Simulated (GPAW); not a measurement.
Write an ASE script for GPAW 26.7.0 that does the following.

| Quantity | Value |
| --- | --- |
| Task | single point |
| Functional | PBE |
| Potentials or basis | GPAW PAW data sets (gpaw-data 1.2.1) |
| Cutoff | 600 eV |
| Basis | pw |
| k mesh | 9 × 9 × 7 |
| Occupations | fermi-dirac, width 0.05 eV |
| Spin | no spin polarisation |
| Maxiter | 150 |

HgPt:

```
Hg Pt
1.0
     2.97100    0.00000    0.00000
     0.00000    2.97100    0.00000
     0.00000    0.00000    3.82500
Hg Pt
1 1
Direct
  0.00000 0.00000 0.00000
  0.50000 0.50000 0.50000
```

These files were run (other wordings do the same):

run.py

```python
from ase import Atoms
from ase.dft.bandgap import bandgap
from ase.io import write
from ase.units import GPa
from gpaw import GPAW, PW

atoms = Atoms(['Hg', 'Pt'],
              cell=[[2.971, 0.0, 0.0],
                    [0.0, 2.971, 0.0],
                    [0.0, 0.0, 3.825]],
              scaled_positions=[[0.0, 0.0, 0.0],
                                [0.5, 0.5, 0.5]],
              pbc=True)

calc = GPAW(mode=PW(600),
            xc='PBE',
            kpts={'size': (9, 9, 7), 'gamma': True},
            occupations={'name': 'fermi-dirac', 'width': 0.05},
            nbands=25,
            convergence={'density': 1e-05, 'energy': 1e-05},
            maxiter=150,
            txt='gpaw.txt')
atoms.calc = calc
energy = atoms.get_potential_energy()
forces = atoms.get_forces()
stress = atoms.get_stress()
calc.write('gs.gpw')
write('result.traj', atoms)
print(f'Energy: {energy:.6f} eV')
print('Forces (eV/A):')
print(forces.round(4))
print('Stress (GPa):', (stress / GPa).round(3))
print('Fermi level:', round(calc.get_fermi_level(), 4), 'eV')
print(f'Gap: {bandgap(calc)[0]:.4f} eV, direct: {bandgap(calc, direct=True)[0]:.4f} eV')
```

Potentials or basis: GPAW PAW data sets (gpaw-data 1.2.1), pw.

Command:

```sh
$ OMP_NUM_THREADS=1 python run.py
```

It gave:

- Pressure: 12.7 GPa
- Band gap on the k mesh: none (metal or under the smearing width)

It took 39 s on 1 thread of Arm Neoverse V1 (shared host), peak memory 0.17 GiB.
